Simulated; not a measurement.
## FeP (Pnma): electronic heat capacity from the density of states

Method: DFT PBE, scalar-relativistic, plane waves, PAW.

Settings: cutoff 420 eV, Γ-centred mesh 8×12×6 on the computed 8-atom cell, Gaussian smearing of 0.10 eV; collinear spin from starting moments 0.46 0.46 0.46 0.46 0 0 0 0 μB.

Relaxed cell: Pnma, a = 5.153 Å, b = 3.053 Å, c = 5.754 Å, α = 90.00°, β = 90.00°, γ = 90.00°, 8 atoms in the primitive cell. Whether it is the stable form of this composition wasn't checked.

The density of states at the Fermi level is 2.963 states/eV in the cell of 8 atoms (4 formula units; both spins, tetrahedra on a 12×18×9 mesh). The run ends with a moment of 1.61 μB a cell (largest on a site 0.42 μB), and the figure is for this state; a paramagnetic sample can have a quite different one. Another magnetic order, if the compound takes it, can change N(E_F) and the shape of the cell a good deal, and may open a gap, where γ is close to zero.

Q: What Sommerfeld coefficient does this give?

A: Per formula unit N(E_F) = 0.741 states/eV. γ = (π²/3) k_B² N(E_F) N_A = 2.357 mJ/(mol K²) per state/eV, so γ = 1.7 mJ/(mol K²), a mole of formula units. This is the bare band result: a measured γ of the same phase and magnetic order is as a rule larger by a factor 1 + λ from phonons and spin fluctuations. N(E_F) at one energy is sensitive to the mesh where the density of states has sharp peaks.

The run saw a state lower than the one given here.

Only this magnetic start was tried.

Cost: 1 run of about 11 core-minutes, on Arm Neoverse N1 (shared hosts).